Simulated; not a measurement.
# Magnetic states of BeCo

```
Be Co
1.0
     2.60600    0.00000    0.00000
     0.00000    2.60600    0.00000
     0.00000    0.00000    2.60600
Be Co
1 1
Direct
  0.00000 0.00000 0.00000
  0.50000 0.50000 0.50000
```

Atom numbers follow the list: Be1, Co2.

The conventional cell has a = 2.606 Å, b = 2.606 Å, c = 2.606 Å, α = 90.00°, β = 90.00°, γ = 90.00°. Be (atom 1) is surrounded by 8 Co at 2.26 Å. Co (atom 2) is surrounded by 8 Be at 2.26 Å.

The cell comes from COD entry 9008806, which wasn't checked; take it as a given geometry.

The magnetic state is the one reached from the start moments; no search over orders was made, so it needn't be the ground state.

The calculation used DFT, PBE, all-electron LAPW, scalar-relativistic.

Sampling and basis: a Γ-centred 14×14×14 k mesh, Fermi–Dirac smearing of 0.05 eV, basis error target 0.5 meV/atom. PBE unless a row says otherwise.

Energies are extrapolated to zero smearing; site moments are those inside atomic spheres.

The runs: ferromagnetic start; no spin polarisation; spin-orbit coupling on.

(1) Which of the states with an energy lies lowest?

(2) Tabulate energies, moments and gaps of the runs.

From all-electron PAW (datasets made for this crystal), the contact spin densities (averaged over the Thomson radius about each nucleus) in the first state are Be1 -0.07, Co2 -0.41 e/Å³ (up less down).

(3) What Fermi-contact hyperfine field is that at Co2?

Answers

(1) The row "ferromagnetic start", by 6 meV/atom under the next. Orders that need a larger cell weren't tried.

(2) 
```
                   run  E − E(first) (meV/atom)  spin moment Co2 (μB)  cell spin moment (μB)  gap (eV)  P (GPa)
   ferromagnetic start                        0                  0.41                   0.38      none     -3.0
  no spin polarisation                        6                     0                      0      none     -3.4
spin-orbit coupling on                        –                     –                   0.38      none     -3.0
```

(3) B = (2μ0/3) μB ρs(0) = 7.769 T·Å³ × (-0.41) = -3.2 T, opposed to the magnetisation of the spin-up electrons. Orbital and dipolar fields aren't included.

Timing: 4 timed runs behind this (inputs of 2 atoms) took 17 s to 10 min of wall time each, on one thread (processor not recorded). The program was a development build.
